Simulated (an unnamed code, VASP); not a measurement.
## TaC: VASP and the unnamed code over several settings

```
Ta C
1.0
     0.00000    2.22300    2.22300
     2.22300    0.00000    2.22300
     2.22300    2.22300    0.00000
Ta C
1 1
Direct
  0.00000 0.00000 0.00000
  0.50000 0.50000 0.50000
```

Single points on this cell with VASP 6.6.1 and the unnamed code. Each row is one pair of runs. Alike in all rows: spin: off; k mesh: 10 × 10 × 10; the unnamed code's potentials, cutoff: unnamed-code PAW, 420 eV.

| level | smearing | VASP's potentials, cutoff | gap on the k mesh at the Fermi level (eV), VASP | gap on the k mesh at the Fermi level (eV), the unnamed code | pressure (GPa), VASP | pressure (GPa), the unnamed code |
| --- | --- | --- | --- | --- | --- | --- |
| PBE | fermi-dirac, width 0.05 eV | VASP PAW PBE potentials, release 64 (Ta_pv, C), 520 eV | none | none | 7.3 | 6.6 |
| PBE | gaussian, width 0.02 eV | VASP PAW PBE potentials, release 54 (Ta_pv, C), 520 eV | none | none | 7.3 | 6.6 |
| PBE | gaussian, width 0.02 eV | VASP PAW PBE potentials, release 64 (Ta_pv, C), 520 eV | none | none | 7.3 | 6.6 |
| PBE | gaussian, width 0.02 eV | VASP PAW PBE potentials, release 64 (Ta_sv_GW, C_GW), 550 eV | none | none | 6.5 | 6.6 |

Pressure (GPa): the two programs differ by at most 0.73.

A gap of «none» marks a metal or a gap that the smearing closes.

Caveats: the pressure holds a Pulay correction of +0.3 GPa for the finite cutoff (unnamed code).

The runs don't all hold the same shells in valence.

Wall times: PBE single point in the unnamed code (2 runs), 0.45 to 1 s each on 1 to 2 threads. They ran on various AMD EPYC and Intel Xeon processors. Each time covers all that its run computed. The hosts were shared, so the times are rough. The unnamed code was a development build.
